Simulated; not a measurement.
Set up this calculation, as the native input.

```
Task                : single point
Functional          : PBE
Potentials or basis : built-in PAW
Cutoff              : 420 eV (not typed: the program's choice for these potentials)
k mesh              : 10 × 10 × 10
Occupations         : gaussian, width 0.02 eV
Spin                : no spin polarisation
```

Crystal: GaAs.

```xyz
2
Lattice="-2.4781 2.6317 1.4848 2.4781 -2.6317 1.4848 2.4781 2.6317 -1.4848" Properties=species:S:1:pos:R:3 pbc="T T T"
As    0.0000    0.0000    2.8284
Ga    0.0000    2.6317    0.3031
```

Measurements of this composition are mostly on another form, of space group No. 216.

One way to write it, as run:

input.yaml

```yaml
crystal:
  lattice:
    - [-2.47805, 2.631704, 1.484833]
    - [2.47805, -2.631704, 1.484833]
    - [2.47805, 2.631704, -1.484833]
  atoms:
    - { symbol: As, position: [0.952416, 0.952416, 0.0] }
    - { symbol: Ga, position: [0.602063, 0.102063, 0.5] }
hamiltonian:
  xc: pbe
  pseudopotentials: { kind: paw }
kpoints:
  mp_grid: { grid: [10, 10, 10] }
scf:
  occupations: { method: gaussian, width: 0.02 }
output:
  forces: true
  stress: true
  eigenvalues: true
```

Potentials or basis: built-in PAW.

Command:

```bash
$ dft run input.yaml --threads 2 --pin off --max-ram 5632MiB --backend cpu --events-out ev --progress --plain --runs-dir out
```

It gave:

```yaml
Pressure: -0.1 GPa
Largest_force: 0.007 eV/Å
Band_gap_on_the_k_mesh: none (metal or under the smearing width)
```

Wall time 3 s on 2 threads of Intel(R) Xeon(R) 6975P-C (Granite Rapids), with other jobs on the host, peak memory 0.48 GiB.
